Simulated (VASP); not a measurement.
# AlAs: convergence, self-consistent run

AlAs, F-43m (no. 216), 2 atoms in the cell. PBE, spin-orbit coupling; PAW potentials As, Al (PBE set). VASP 6.6.1.

Wanted: energy within 0.2 meV/atom; levels at the zone centre within 0.003 eV.

Levels at the zone centre: counted from the valence top at that point.

POSCAR:
```
AlAs
1.0
    0.0000000000      2.8304000000      2.8304000000
    2.8304000000      0.0000000000      2.8304000000
    2.8304000000      2.8304000000      0.0000000000
As Al
1 1
Direct
    0.7500000000      0.7500000000      0.7500000000
    0.0000000000      0.0000000000      0.0000000000
```

## How the run starts

| How the run starts | Energy less reference (meV/atom) | Levels at the zone centre, largest deviation (eV) | Time (s) |
|---|---|---|---|
| from scratch: 12 SCF iterations | 0.00 | 0.0000 | 24 |
| density without spin-orbit coupling (CHGCAR): 12 + 7 SCF iterations (time of both runs) | 0.00 | 0.0001 | 18 |

Chosen: from scratch: 12 SCF iterations; no other choice that stays within half of the tolerance saves 30 % of the time.

The chosen settings are those of the reference run.

Values of the reference run: Levels at the zone centre: 0, 0, 0, 0, 1.964, 1.964 eV from the valence top at Gamma.

## The input

INCAR:
```
GGA      = PE             # functional
LSORBIT  = True           # spin-orbit coupling
MAGMOM   = 0 0 0 0 0 0    # initial moments
LORBIT   = 11             # projections on sites
ISMEAR   = 0              # smearing method
SIGMA    = 0.03           # smearing width, eV
LWAVE    = False          # write WAVECAR
LCHARG   = False          # write CHGCAR
ISIF     = 2              # what is computed and relaxed
PREC     = Accurate       # precision mode
LASPH    = True           # aspherical terms in the spheres
LREAL    = False          # projectors in reciprocal space
ALGO     = Normal         # electronic algorithm
EDIFF    = 1E-6           # SCF threshold, eV
NELM     = 200            # most SCF steps
GGA_COMPAT= False        
ENCUT    = 400            # plane-wave cutoff, eV
EFERMI   = MIDGAP        
```

KPOINTS:
```
k-points
0
Gamma
  7 7 7
```

Commands:
```
cat potpaw_PBE.64/As/POTCAR potpaw_PBE.64/Al/POTCAR > POTCAR
mpirun -np 1 vasp_ncl > vasp.out
```

The chosen input took VASP 6.6.1 24 s on 1 core (Intel Xeon Platinum 8488C (Sapphire Rapids)), a shared host.

## An input that fails: restart asked without its files

VASP's message: ERROR: charge density could not be read from file CHGCAR for ICHARG>10.

Changes against the starting input:
```
- NELM = 200
+ NELM = 60
+ ICHARG = 11
```
